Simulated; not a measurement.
Runs of the program on ThAs. Symmetry: Fm-3m, No. 225, cubic system. Conventional cell: a = 5.972 Å, b = 5.972 Å, c = 5.972 Å, α = 90.00°, β = 90.00°, γ = 90.00°. Th (site symmetry m-3m) is surrounded by 6 As at 2.99 Å. Around As (site symmetry m-3m) lie 6 Th at 2.99 Å.

| task | level | spin | U | k mesh | points for each segment of the path | hubbard projectors | double counting | gap on the mesh (eV) | pressure (GPa) |
| --- | --- | --- | --- | --- | --- | --- | --- | --- | --- |
| band structure | LDA | SOC, no magnetisation | - | 6 × 6 × 6 | 14 | - | - | none | -3.3 |
| band structure | PBE | off | - | 8 × 8 × 8 | 14 | - | - | none | 2.1 |
| band structure | LDA | off | - | 6 × 6 × 6 | 14 | - | - | none | (b) |
| density of states | PBEsol | off | - | 8 × 8 × 8 | - | - | - | none | (a) |
| density of states | PBEsol+U | off | Th f U = 4 eV | 8 × 8 × 8 | - | ortho-atomic (the default) | fll (the default) | none | 0.7 |

Alike in all rows: potentials or basis built-in PAW; cell as given; cutoff (eV) 420; smearing fermi-dirac 0.05 eV.

Estimate the missing entries.

(a) -1.4; (b) -3.2.

Caveats: the PAW data sets come from PBE, with cores solved anew for the run's functional, which leaves a small shift of forces and pressure (some runs); spin-orbit coupling is left out, which moves the levels of the heavy elements (some runs); the magnetic or orbital state may not be the lowest (some runs); U without spin polarisation on a metal has little footing (some runs); the U is typed as a test and isn't derived for this compound (some runs).

A k mesh can miss the band edges, and rows without SOC leave out spin-orbit coupling on As, Th.

A gap of «none» marks a metal or a gap under the smearing width.

Timing: 5 timed runs behind this (inputs of 2 atoms) took 2.4 to 21 s of wall time each (median 3.1 s), on 2 threads of AMD EPYC 7R43 (Zen 3). Of these: LDA band structure, 2.4 s; PBE band structure, 3.1 s; LDA band structure with spin-orbit coupling, 21 s. Launch command: `dft run input.yaml --threads 2 --pin off --max-ram 5632MiB --backend cpu --events-out ev --progress --plain --runs-dir out`. Each time covers all that its run computed. The hosts were shared, and the program was a development build.
